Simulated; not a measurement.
Runs of the program on TaS2. Symmetry: P6_3/mmc, No. 194, hexagonal system. The conventional cell has a = 3.339 Å, b = 3.339 Å, c = 12.551 Å, α = 90.00°, β = 90.00°, γ = 120.00°. Around Ta (site symmetry -6m2) lie 6 S at 2.47 Å. S (site symmetry 3m) is surrounded by 3 Ta at 2.47 Å. The cell is a database's computed one.

| task | level | potentials or basis | cell | cutoff (eV) | points for each segment of the path | gap on the mesh (eV) | pressure (GPa) | V0 of scaled cells (Å³/atom) | B0 (GPa) | largest force (eV/Å) |
| --- | --- | --- | --- | --- | --- | --- | --- | --- | --- | --- |
| band structure | PBE | PseudoDojo standard (PBE files) | as given | 789 | 14 | none | 1.4 | - | - | (a) |
| equation of state | PBEsol+D3(BJ) | built-in PAW | as given | 420 | - | - | - | 19.31 | 140 | - |
| equation of state | rPW86-PBE+rVV10 | built-in PAW | as given | 420 | - | - | - | 20.75 | (b) | - |
| band structure | LDA | built-in PAW | as given | 420 | 14 | none | -5.5 | - | - | 0.27 |
| relaxation of cell and atoms | BLYP+D3(BJ) | built-in PAW | relaxed | 420 | - | - | 0.0 | - | - | - |

Alike in all rows: no spin polarisation; k mesh 9 × 9 × 3; smearing fermi-dirac 0.05 eV.

Q: Estimate the missing entries.

A: (a) 0.19; (b) 121.

Caveats: spin-orbit coupling is left out, which moves the levels of the heavy elements (some runs); the cell was scaled at fixed shape and fractional positions, which overstates the stiffness of a crystal with free parameters, most of all of layers and chains (some runs); the PAW data sets come from PBE, with cores solved anew for the run's functional, which leaves a small shift of forces and pressure (some runs); this functional lacks dispersion, which binds the layers, so the pressure and a relaxed spacing across them are unreliable (some runs); the potentials were made for another functional, which shifts forces and pressure (some runs); the plane-wave basis is chosen anew once the cell has moved, so the energies of steps on either side of that aren't comparable (some runs).

A k mesh can miss the band edges, and the runs leave out spin-orbit coupling on Ta.

A gap of «none» marks a metal or a gap under the smearing width.

Cost: 5 timed runs behind this (inputs of 6 atoms) took 13 to 44 s of wall time each (median 19 s), on 2 threads of Arm Neoverse V1. Among them: BLYP+D3(BJ) cell relaxation, 13 s; LDA band structure, 14 s; PBEsol+D3(BJ) equation of state, 19 s; PBE band structure, 44 s. Launch command of the longest: `dft run input.yaml --threads 2 --pin off --max-ram 5120MiB --backend cpu --events-out ev --progress --plain --runs-dir out`. Each time covers all that its run computed. The hosts were shared, so the times are rough. The program was a development build.
